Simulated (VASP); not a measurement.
**Li2Se: relaxation of cell and atoms with PBE+D4**

Li2Se:

```
CELL_PARAMETERS angstrom
0.00000 3.00250 3.00250
3.00250 0.00000 3.00250
3.00250 3.00250 0.00000
ATOMIC_POSITIONS crystal
Se 0.00000 0.00000 0.00000
Li 0.75000 0.75000 0.75000
Li 0.25000 0.25000 0.25000
```

```json
{
 "Program": "VASP 6.6.1",
 "Task": "relaxation of cell and atoms",
 "Functional": "PBE",
 "Dispersion": "D4",
 "Potentials or basis": "VASP PAW PBE potentials, release 64 (Se, Li_sv)",
 "Cutoff": "600 eV",
 "k mesh": "8 × 8 × 8",
 "Occupations": "fermi-dirac, width 0.05 eV",
 "Spin": "no spin polarisation",
 "Further INCAR settings": "ALGO = Fast; EDIFF = 1e-07; IBRION = 2; EDIFFG = -0.02; NSW = 40; ISIF = 3"
}
```

```json
{
 "Relaxed volume": "17.40 Å³/atom",
 "Relaxed cell": "a = 4.195 Å, b = 4.195 Å, c = 4.195 Å, α = 60.00°, β = 60.00°, γ = 60.00°",
 "Space group after relaxing (to 0.05 Å)": "Fm-3m (No. 225)",
 "Energy gained by relaxing": "2.6 meV/atom",
 "Ionic steps": "3",
 "Pressure after relaxing": "0.0 GPa",
 "Band gap on the k mesh": "2.94 eV, indirect (least direct gap 3.55 eV)",
 "Dispersion energy per atom": "-0.120 eV"
}
```

Step by step:
```
step  energy change (eV)  largest force (eV/Å)  pressure (GPa)  volume (Å³)
   1              0.0000                0.0000           -1.23        54.14
   2             -0.0061                0.0000           -0.58        53.05
   3             -0.0077                0.0000            0.00        52.19
```

Final structure:
```yaml
crystal:
  lattice:
    - [0.00000, 2.96604, 2.96604]
    - [2.96604, 0.00000, 2.96604]
    - [2.96604, 2.96604, 0.00000]
  atoms:
    - { symbol: Se, position: [0.00000, 0.00000, 0.00000] }
    - { symbol: Li, position: [0.75000, 0.75000, 0.75000] }
    - { symbol: Li, position: [0.25000, 0.25000, 0.25000] }
```

Levels at points of the mesh, in eV from the valence-band top:
| k point | band 3 | band 4 | band 5 | band 6 | band 7 | band 8 | band 9 | band 10 |
| --- | --- | --- | --- | --- | --- | --- | --- | --- |
| (0.00, 0.00, 0.00) | -11.49 | 0.00 | 0.00 | 0.00 | 3.55 | 5.64 | 5.64 | 5.64 |
| (0.50, 0.00, 0.00) | -11.10 | -3.02 | -0.55 | -0.55 | 5.26 | 5.98 | 5.98 | 8.10 |
| (0.50, 0.50, 0.00) | -10.98 | -2.36 | -1.51 | -1.51 | 2.94 | 6.27 | 10.56 | 10.56 |

Wall time 38 s on 1 thread of Intel(R) Xeon(R) 6975P-C (Granite Rapids), with other jobs on the host, peak memory 0.22 GiB.

Caveat: the cutoff is under 1.25 times the usual one of these potentials, so pressure, stress and relaxed cells hold a basis-set (Pulay) error. A k mesh can miss the band edges.
